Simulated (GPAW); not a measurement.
## HgSe: equation of state with PBE

Crystal: HgSe.

```xyz
2
Lattice="0.0000 3.0390 3.0390 3.0390 0.0000 3.0390 3.0390 3.0390 0.0000" Properties=species:S:1:pos:R:3 pbc="T T T"
Hg    0.0000    0.0000    0.0000
Se    1.5195    1.5195    1.5195
```

| Item | Value |
| --- | --- |
| Program | GPAW 26.7.0 |
| Task | equation of state |
| Functional | PBE |
| Potentials or basis | PAW data sets generated in the run's folder for this functional |
| Cutoff | 600 eV |
| Basis | pw |
| k mesh | 6 × 6 × 6 |
| Occupations | fermi-dirac, width 0.05 eV |
| Spin | no spin polarisation |

* Equilibrium volume: 30.86 Å³/atom (rough: see the caveat)
* Bulk modulus: 43 GPa (rough)

Energy against volume, from the lowest point:
| volume (Å³/atom) | energy (meV/atom) |
| --- | --- |
| 26.383 | 112.73 |
| 26.944 | 81.17 |
| 27.505 | 55.51 |
| 28.067 | 35.05 |
| 28.628 | 19.32 |
| 29.189 | 7.77 |
| 29.751 | 0.00 |

Wall time 79 s on 1 thread of Arm Neoverse V1, with other jobs on the host, peak memory 0.23 GiB.

Caveat: the minimum lies near or beyond the end of the volumes run. Spin-orbit coupling is left out, which matters for the levels of Hg.
